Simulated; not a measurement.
## Band structure of TlBiS$_{2}$

```
Tl Bi S
1.0
     2.05205    1.18475    7.29067
    -2.05205    1.18475    7.29067
     0.00000   -2.36950    7.29067
Tl Bi S
1 1 2
Direct
  0.50000 0.50000 0.50000
  0.00000 0.00000 0.00000
  0.26240 0.26240 0.26240
  0.73760 0.73760 0.73760
```

Atom numbers follow the list: Tl1, Bi2, S3, S4.

Structure: COD 2209681, as refined from experiment and not relaxed.

No spin–orbit coupling, which matters for the heavy atoms here.

Theory: DFT, PBE, all-electron LAPW, scalar-relativistic.

The runs use a Γ-centred 8×8×8 k mesh, Fermi–Dirac smearing of 0.03 eV, basis error target 1 meV/atom, no spin polarisation.

Points in fractions of the reciprocal vectors of this cell: Γ (0, 0, 0), T (0.5, 0.5, 0.5), H2 (0.816, 0.184, 0.5), H0 (0.5, -0.184, 0.184), L (0.5, 0, 0), S0 (0.342, -0.342, 0), S2 (0.658, 0, 0.342), F (0.5, 0, 0.5). The path joins them by straight lines in the order Γ–T–H2–H0–L–Γ–S0–S2–F; legs that retrace an earlier one aren't tabulated. Energies are in eV from the top of the valence band.

Task: Metal or insulator at this level of theory?

Result: An insulator or semiconductor: gap 0.35 eV, direct at Γ (so small a gap may close at points that the mesh and path miss).

Task: Tabulate bands 46 to 53, counted from the lowest band of the run, along the path.

Result: 
```json
{"k (1/Å)": "0.00", "point": "Γ", "band 46": "-2.25", "band 47": "-2.25", "band 48": "-1.67", "band 49": "-1.67", "band 50": "0.00", "band 51": "0.35", "band 52": "1.91", "band 53": "1.91"}
{"k (1/Å)": "0.11", "point": "", "band 46": "-2.25", "band 47": "-2.19", "band 48": "-1.69", "band 49": "-1.69", "band 50": "-0.16", "band 51": "0.54", "band 52": "1.95", "band 53": "1.95"}
{"k (1/Å)": "0.22", "point": "", "band 46": "-2.23", "band 47": "-2.01", "band 48": "-1.72", "band 49": "-1.72", "band 50": "-0.39", "band 51": "0.85", "band 52": "2.04", "band 53": "2.04"}
{"k (1/Å)": "0.32", "point": "", "band 46": "-2.21", "band 47": "-1.81", "band 48": "-1.75", "band 49": "-1.75", "band 50": "-0.59", "band 51": "1.13", "band 52": "2.14", "band 53": "2.14"}
{"k (1/Å)": "0.43", "point": "T", "band 46": "-2.20", "band 47": "-1.77", "band 48": "-1.77", "band 49": "-1.73", "band 50": "-0.67", "band 51": "1.25", "band 52": "2.19", "band 53": "2.19"}
{"k (1/Å)": "0.67", "point": "", "band 46": "-2.81", "band 47": "-2.07", "band 48": "-1.85", "band 49": "-0.99", "band 50": "-0.48", "band 51": "1.53", "band 52": "1.71", "band 53": "2.39"}
{"k (1/Å)": "0.91", "point": "", "band 46": "-3.39", "band 47": "-2.54", "band 48": "-2.29", "band 49": "-1.30", "band 50": "-1.17", "band 51": "2.22", "band 52": "2.46", "band 53": "2.98"}
{"k (1/Å)": "1.16", "point": "", "band 46": "-3.54", "band 47": "-2.76", "band 48": "-2.55", "band 49": "-2.39", "band 50": "-1.41", "band 51": "2.78", "band 52": "3.14", "band 53": "3.22"}
{"k (1/Å)": "1.40", "point": "H2", "band 46": "-4.13", "band 47": "-3.45", "band 48": "-2.41", "band 49": "-1.64", "band 50": "-1.25", "band 51": "2.36", "band 52": "2.40", "band 53": "3.59"}
{"k (1/Å)": "1.47", "point": "", "band 46": "-4.10", "band 47": "-3.52", "band 48": "-2.40", "band 49": "-1.67", "band 50": "-1.09", "band 51": "2.00", "band 52": "2.67", "band 53": "3.50"}
{"k (1/Å)": "1.55", "point": "", "band 46": "-4.06", "band 47": "-3.57", "band 48": "-2.39", "band 49": "-1.72", "band 50": "-0.97", "band 51": "1.84", "band 52": "2.80", "band 53": "3.41"}
{"k (1/Å)": "1.62", "point": "", "band 46": "-4.10", "band 47": "-3.52", "band 48": "-2.40", "band 49": "-1.67", "band 50": "-1.09", "band 51": "2.00", "band 52": "2.67", "band 53": "3.50"}
{"k (1/Å)": "1.70", "point": "H0", "band 46": "-4.13", "band 47": "-3.45", "band 48": "-2.41", "band 49": "-1.64", "band 50": "-1.25", "band 51": "2.36", "band 52": "2.40", "band 53": "3.59"}
{"k (1/Å)": "1.84", "point": "", "band 46": "-4.15", "band 47": "-3.83", "band 48": "-2.53", "band 49": "-1.11", "band 50": "-0.98", "band 51": "1.89", "band 52": "2.18", "band 53": "3.60"}
{"k (1/Å)": "1.98", "point": "", "band 46": "-4.14", "band 47": "-3.65", "band 48": "-2.69", "band 49": "-1.11", "band 50": "-0.99", "band 51": "1.91", "band 52": "2.22", "band 53": "3.52"}
{"k (1/Å)": "2.12", "point": "", "band 46": "-3.83", "band 47": "-2.93", "band 48": "-2.81", "band 49": "-1.68", "band 50": "-1.39", "band 51": "2.36", "band 52": "2.41", "band 53": "3.43"}
{"k (1/Å)": "2.26", "point": "L", "band 46": "-3.48", "band 47": "-2.89", "band 48": "-2.22", "band 49": "-2.08", "band 50": "-2.01", "band 51": "2.40", "band 52": "2.78", "band 53": "3.37"}
{"k (1/Å)": "2.49", "point": "", "band 46": "-3.35", "band 47": "-2.57", "band 48": "-1.95", "band 49": "-1.91", "band 50": "-1.61", "band 51": "2.14", "band 52": "2.53", "band 53": "3.25"}
{"k (1/Å)": "2.71", "point": "", "band 46": "-2.98", "band 47": "-2.39", "band 48": "-1.81", "band 49": "-1.42", "band 50": "-1.00", "band 51": "1.98", "band 52": "2.27", "band 53": "2.83"}
{"k (1/Å)": "2.94", "point": "", "band 46": "-2.51", "band 47": "-2.23", "band 48": "-1.72", "band 49": "-1.69", "band 50": "-0.60", "band 51": "1.10", "band 52": "2.22", "band 53": "2.66"}
{"k (1/Å)": "3.16", "point": "Γ", "band 46": "-2.25", "band 47": "-2.25", "band 48": "-1.67", "band 49": "-1.67", "band 50": "0.00", "band 51": "0.35", "band 52": "1.91", "band 53": "1.91"}
{"k (1/Å)": "3.42", "point": "", "band 46": "-2.43", "band 47": "-2.27", "band 48": "-2.05", "band 49": "-1.50", "band 50": "-0.67", "band 51": "1.22", "band 52": "2.47", "band 53": "2.82"}
{"k (1/Å)": "3.68", "point": "", "band 46": "-3.62", "band 47": "-2.90", "band 48": "-1.70", "band 49": "-0.92", "band 50": "-0.76", "band 51": "1.89", "band 52": "2.06", "band 53": "2.64"}
{"k (1/Å)": "3.95", "point": "", "band 46": "-4.47", "band 47": "-3.72", "band 48": "-1.79", "band 49": "-0.96", "band 50": "-0.75", "band 51": "1.55", "band 52": "2.14", "band 53": "2.62"}
{"k (1/Å)": "4.21", "point": "S0", "band 46": "-4.06", "band 47": "-3.57", "band 48": "-2.39", "band 49": "-1.72", "band 50": "-0.97", "band 51": "1.84", "band 52": "2.80", "band 53": "3.41"}
{"k (1/Å)": "4.28", "point": "", "band 46": "-4.13", "band 47": "-3.58", "band 48": "-2.41", "band 49": "-1.60", "band 50": "-1.05", "band 51": "1.97", "band 52": "2.60", "band 53": "3.50"}
{"k (1/Å)": "4.35", "point": "", "band 46": "-4.18", "band 47": "-3.57", "band 48": "-2.43", "band 49": "-1.47", "band 50": "-1.16", "band 51": "2.20", "band 52": "2.32", "band 53": "3.68"}
{"k (1/Å)": "4.43", "point": "", "band 46": "-4.13", "band 47": "-3.58", "band 48": "-2.41", "band 49": "-1.60", "band 50": "-1.05", "band 51": "1.97", "band 52": "2.60", "band 53": "3.50"}
{"k (1/Å)": "4.50", "point": "S2", "band 46": "-4.06", "band 47": "-3.57", "band 48": "-2.39", "band 49": "-1.72", "band 50": "-0.97", "band 51": "1.84", "band 52": "2.80", "band 53": "3.41"}
{"k (1/Å)": "4.62", "point": "", "band 46": "-3.70", "band 47": "-3.18", "band 48": "-2.56", "band 49": "-1.97", "band 50": "-0.91", "band 51": "1.51", "band 52": "3.28", "band 53": "3.44"}
{"k (1/Å)": "4.74", "point": "", "band 46": "-3.48", "band 47": "-3.23", "band 48": "-2.40", "band 49": "-1.89", "band 50": "-0.71", "band 51": "1.15", "band 52": "2.58", "band 53": "3.11"}
{"k (1/Å)": "4.86", "point": "", "band 46": "-3.49", "band 47": "-3.48", "band 48": "-1.94", "band 49": "-1.76", "band 50": "-0.37", "band 51": "0.75", "band 52": "2.06", "band 53": "2.63"}
{"k (1/Å)": "4.98", "point": "F", "band 46": "-3.63", "band 47": "-3.51", "band 48": "-1.72", "band 49": "-1.67", "band 50": "-0.20", "band 51": "0.51", "band 52": "1.88", "band 53": "2.43"}
```

Kohn–Sham gaps of semilocal functionals usually fall short of measured ones.

Run time: the run behind this (4 atoms in its input) needed 1.8 min (wall time) on one thread (processor not recorded). Launch command: `dft run input.yaml --threads 1 --pin off --max-ram 3072MiB --backend cpu --events-out ev --progress --plain --runs-dir out`. The program was a development build.
